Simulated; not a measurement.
Notes on Au2S

```
S Au
1.0
     5.09854    0.00000    0.00000
     0.00000    5.09854    0.00000
     0.00000    0.00000    5.09854
S Au
2 4
Direct
  0.00000 0.00000 0.00000
  0.50000 0.50000 0.50000
  0.25000 0.25000 0.25000
  0.25000 0.75000 0.75000
  0.75000 0.75000 0.25000
  0.75000 0.25000 0.75000
```

Method: PBE, no spin polarisation; PAW, plane waves to 420 eV, 5×5×5 Γ-centred mesh, fermi-dirac occupations (width 0.1 eV), atoms fixed.

- Stress: The pressure is 12.8 GPa (compression positive), so with the atoms held at these fractions the cell would first expand.
- Formation energy: 0.01 eV an atom against the elements' usual phases (free molecules for gases, crystals otherwise, with no correction for O₂ or N₂), too near zero to call. Relaxing would lower it.
- Electronic structure: The gap is 1.62 eV, direct at the points sampled. A semilocal functional usually gives too small a gap.
- Charges: Bader charges in e: Au +0.13, S -0.25. In the mean Au gives up most and S takes most.

Origin: a database entry at a rescaled volume. Caveats: no spin-orbit coupling, which can shift this gap by tenths of an eV; atoms or cell far from equilibrium.

Time and hardware: the run behind this (6 atoms in its input) needed 76 s of wall time on one thread (processor not recorded). The program was a development build.
